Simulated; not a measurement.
## ZrGeSe: how the free axis answers a strain

ZrGeSe, P4/nmm, a = 3.719 Å, c = 8.375 Å. The structure is a COD entry; whether it is the stable form wasn't checked. The program: r2SCAN, PAW, 500 eV, Γ-centred 10×10×4 mesh on 6 atoms, Gaussian smearing 0.10 eV; no spin polarisation. Series: uniaxial strain along c, with a, b and atoms relaxed; x is the strain in per cent. y is the change of a in per cent of 3.719 Å.

```tsv
x (%)	y (%)
-4.5	1.17
-3.0	0.77
-1.5	?
0.0	0.00
1.5	-0.42
3.0	-0.81
```

Fit y = c1 x + c2 x² to the other rows, say what c1 measures, and predict the missing y.

Least squares on the rows shown. y = −0.2663 x − 0.001693 x². So −c1 = 0.266 is Poisson's ratio for this pair of axes. At x = -1.5 the fit asked for gives 0.40 %. The run gave 0.38 %, so the fit is 0.02 % too high, within twice the rms miss on the fitted rows (0.01 %).

Cost: 6 of the runs behind this (inputs of 6 atoms) took 1.7 to 5.2 min of wall time each (median 4.1 min), on one thread of various Arm Neoverse and Intel Xeon processors. The hosts were shared with other jobs. The program was a development build.
